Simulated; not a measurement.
# LuSi2Ru2: frozen-core PAW against all-electron methods

```
Lu Si Ru
1.0
    -2.06550    2.06550    4.70550
     2.06550   -2.06550    4.70550
     2.06550    2.06550   -4.70550
Lu Si Ru
1 2 2
Direct
  0.00000 0.00000 0.00000
  0.27800 0.27800 0.00000
  0.72200 0.72200 0.00000
  0.75000 0.25000 0.50000
  0.25000 0.75000 0.50000
```

Atoms are numbered in the order listed.

The cell comes from COD entry 1521571, which wasn't checked; take it as a given geometry.

Spin polarisation is left out, and whether a magnetic state lies lower isn't shown here.

No spin–orbit coupling, which matters for the heavy atoms here.

All numbers are computed: DFT, PBE, PAW with the program's default frozen-core files, scalar-relativistic; DFT, PBE, all-electron PAW with datasets made for the crystal, scalar-relativistic; DFT, PBE, all-electron LAPW, scalar-relativistic.

For PAW: a Γ-centred 9×9×12 k mesh, Fermi–Dirac smearing of 0.05 eV, cutoff 420 eV, no spin polarisation; this mesh doesn't keep the crystal's whole symmetry, which leaves small spurious terms. The crystal-made all-electron datasets (AE datasets) take a cutoff of 360 eV at this cell. LAPW targets a basis error of 1 meV/atom. The runs share mesh, smearing and spin set-up. Plane-wave (PAW) pressures include the program's estimate of the Pulay term.

Stress and pressure are positive in compression.

Levels count from the Fermi level.

| quantity | PAW | AE datasets | LAPW |
| --- | --- | --- | --- |
| pressure (GPa) | 58.37 | 58.30 | 58.29 |
| stress xx (GPa) | 76.32 | 76.23 | 76.22 |
| stress zz (GPa) | 22.48 | 22.44 | 22.44 |
| force on Si2, z (eV/Å) | 5.692 | 5.687 | 5.687 |
| highest filled level at X (eV) | -0.035 | -0.038 | -0.038 |
| lowest empty level at X (eV) | 0.025 | 0.028 | 0.028 |
| highest filled level at P (eV) | -0.269 | -0.272 | -0.271 |
| lowest empty level at P (eV) | 0.095 | 0.097 | 0.097 |
| highest filled level at Γ (eV) | -0.461 | -0.456 | -0.456 |
| lowest empty level at Γ (eV) | 0.360 | 0.357 | 0.356 |

PAW's pressure differs from the LAPW value by +0.08 GPa.

Cost: 3 timed runs behind this (inputs of 5 atoms) took 67 s to 5.5 min of wall time each, on 2 threads (processor not recorded). The program was a development build.
